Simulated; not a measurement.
# Response of SrHg to small distortions

```xyz
2
Lattice="3.9550 0.0000 0.0000 0.0000 3.9550 0.0000 0.0000 0.0000 3.9550" Properties=species:S:1:pos:R:3 pbc="T T T"
Sr    1.9775    1.9775    1.9775
Hg    0.0000    0.0000    0.0000
```

Atom numbers follow the list: Sr1, Hg2.

The cell is COD entry 1523313, as deposited and not checked against the literature; nothing was relaxed.

Spin–orbit coupling is left out, though it moves levels of the heavy atoms by tenths of an eV or more.

Method: DFT, PBE, all-electron LAPW, scalar-relativistic.

The runs use a Γ-centred 8×8×8 k mesh, Fermi–Dirac smearing of 0.08 eV, basis error target 1 meV/atom, no spin polarisation.

The unchanged cell is at 1.31 GPa, so energy changes include a term −P ΔV where the volume moves.

In a metal, stresses and small energies carry noise from the k mesh.

x, y and z are the Cartesian axes of the cell as listed; fractional coordinates follow a strain, and an engineering shear is twice the off-diagonal strain component.

(1) With this change (x and y strained by +1.5 %, z held), what becomes of the energy and stress?

(2) With this change (x and y strained by +1 %, z held), what becomes of the energy and stress?

With atom 2 (Hg) moved by (0.0000, 0.0000, 0.0300) Å: energy change under 1 meV/atom; stress change (xx, yy, zz, yz, xz, xy) 0.01, 0.01, 0.00, 0.00, 0.00, 0.00 GPa, compression positive; change of the force on Hg2 (0.000, 0.000, -0.054) eV/Å.

(3) What force constant does this one finite step give for Hg2 along its displacement (all its periodic images move with it)?

## Answers

(1) Energy change -5 meV/atom; stress change (xx, yy, zz, yz, xz, xy) -0.97, -0.97, -0.86, 0.00, 0.00, 0.00 GPa, compression positive.

(2) Energy change -4 meV/atom; stress change (xx, yy, zz, yz, xz, xy) -0.66, -0.66, -0.60, 0.00, 0.00, 0.00 GPa, compression positive.

(3) k = −ΔF·u/|u|² = 1.79 eV/Å², so the force pulls the atom back.

Run times: 4 timed runs behind this (inputs of 2 atoms) took 11 to 43 s of wall time each, on one thread of Arm Neoverse V1 (where recorded). Launch command of the longest: `dft run input.yaml --threads 1 --pin off --max-ram 2048MiB --backend cpu --events-out ev --progress --plain --runs-dir out`. Some hosts were shared with other jobs. The program was a development build.
